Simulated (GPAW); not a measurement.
Runs of GPAW 26.7.0 on Ru. It takes space group P6_3/mmc (No. 194, hexagonal). The conventional cell has a = 2.706 Å, b = 2.706 Å, c = 4.282 Å, α = 90.00°, β = 90.00°, γ = 120.00°. Around Ru (site symmetry -6m2) lie 12 Ru at 2.65 to 2.71 Å. 

| task | level | potentials or basis | spin | cell | k mesh | band path | band points | spin axis theta (degrees) | spin axis phi (degrees) | data set | mesh quality | gap on the mesh (eV) | pressure (GPa) |
| --- | --- | --- | --- | --- | --- | --- | --- | --- | --- | --- | --- | --- | --- |
| band structure | BP86 | PAW data sets generated in the run's folder for this functional, pw | SOC, no magnetisation | as given | 8 × 8 × 5 | GMKGALHA,LM,KH | 60 | 54.7 | 45 | - | not flagged | - | 4.3 |
| band structure | LDA | the program's PAW data sets (release 1.2.1) made for this functional, other valence, pw | off | as given | 8 × 8 × 5 | GMKGALHA,LM,KH | 60 | - | - | Ru 8 | not flagged | - | -3.1 |
| relaxation of cell and atoms | BP86+D3(BJ) | PAW data sets generated in the run's folder for this functional, pw | off | relaxed | 8 × 8 × 5 | - | - | - | - | - | not flagged | none | 0.0 |
| relaxation of cell and atoms | WC | PAW data sets generated in the run's folder for this functional, pw | off | relaxed to -1 GPa | 8 × 8 × 5 | - | - | - | - | - | not flagged | none | -1.0 |
| band structure | RPBE | the program's PAW data sets (release 1.2.1) made for this functional, pw | SOC, no magnetisation | as given | 8 × 8 × 5 | GMKGALHA,LM,KH | 100 | 0 | 0 | - | not flagged | - | 8.1 |
| band structure | M06-L | GPAW PAW data sets (gpaw-data 1.2.1), pw | SOC, no magnetisation | as given | 8 × 8 × 5 | GMKGALHA,LM,KH | 100 | 54.7 | 45 | - | not flagged | - | (b) |
| band structure | PBEsol | PAW data sets generated in the run's folder for this functional, pw | SOC, no magnetisation | as given | 8 × 8 × 5 | GMKGALHA,LM,KH | 60 | 0 | 0 | - | not flagged | - | -7.5 |
| band structure | WC | PAW data sets generated in the run's folder for this functional, pw | SOC, no magnetisation | as given | 8 × 8 × 5 | GMKGALHA,LM,KH | 80 | 90 | 0 | - | not flagged | - | (a) |

Alike in all rows: cutoff (eV) 600; smearing fermi-dirac 0.05 eV.

Question: Estimate the missing entries.

Answer: (a) -5.4; (b) -8.5.

Caveats: spin-orbit coupling was added after a scalar SCF, so levels and gaps hold it while energy, forces, pressure and moments don't (some runs); this program's spin-orbit splittings come out too wide for heavy elements (some runs); the real-space grid changes only in steps as the cell moves (some runs); pairwise dispersion overbinds metals, which lowers pressure and volume (some runs); the PAW data sets were made with another functional, which shifts forces and pressure a little (some runs).

A k mesh can miss the band edges, and rows without SOC leave out spin-orbit coupling on Ru.

A gap of «none» marks a metal or a gap under the smearing width.

The runs don't all hold the same shells in valence.

Cost: 8 timed runs behind this (inputs of 2 atoms) needed 19 s to 2.1 min of wall time each (median 35 s), on one thread of Intel Xeon Platinum 8488C (Sapphire Rapids). Among them: LDA band structure, 19 s; BP86 band structure, 26 s; WC band structure, 34 s; RPBE band structure, 37 s; WC cell relaxation, 66 s; M06-L band structure, 2.1 min. The times give a sense of scale, and aren't a controlled comparison. The hosts were shared with other jobs.
